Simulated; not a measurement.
SiC (Moissanite):

```
CELL_PARAMETERS angstrom
3.07600 0.00000 0.00000
-1.53800 2.66389 0.00000
0.00000 0.00000 5.04800
ATOMIC_POSITIONS crystal
Si 0.66667 0.33333 0.50000
Si 0.33333 0.66667 0.00000
C 0.66667 0.33333 0.88500
C 0.33333 0.66667 0.38500
```

Base run:

```yaml
Program: an electronic-structure code
Functional: r2SCAN
Potentials_or_basis: all-electron LAPW, scalar-relativistic
Cutoff: 325 eV
Density_cutoff: 1302 eV
Basis_error_allowed: 0.002 eV/atom
k_mesh: 10 × 10 × 5
Occupations: fermi-dirac, width 0.05 eV
Spin: no spin polarisation
```

Its results: band gap on the k mesh 2.86 eV, indirect (least direct gap 4.59 eV); pressure 0.2 GPa; largest force 0.767 eV/Å.

Question: The run is repeated on the same cell with these changes: functional from r2SCAN to LDA. What comes out?

Answer: Band gap on the k mesh 2.37 eV, indirect (least direct gap 3.98 eV); pressure -4.0 GPa; largest force 0.733 eV/Å.

r2SCAN gives the wider gap, since meta-GGAs in the generalised Kohn-Sham scheme recover part of the derivative discontinuity.

Caveats: the mesh misses the band edges, which the band path finds closer together.

Not every run made on this cell is shown here.

Wall time of the runs with 4 atoms in the input: LDA band structure, 14 s; r2SCAN band structure, 16 s. They ran on 2 threads of Arm Neoverse V1. The times give a sense of scale, and aren't a controlled comparison. The hosts were shared, so the times are rough. The program was a development build.
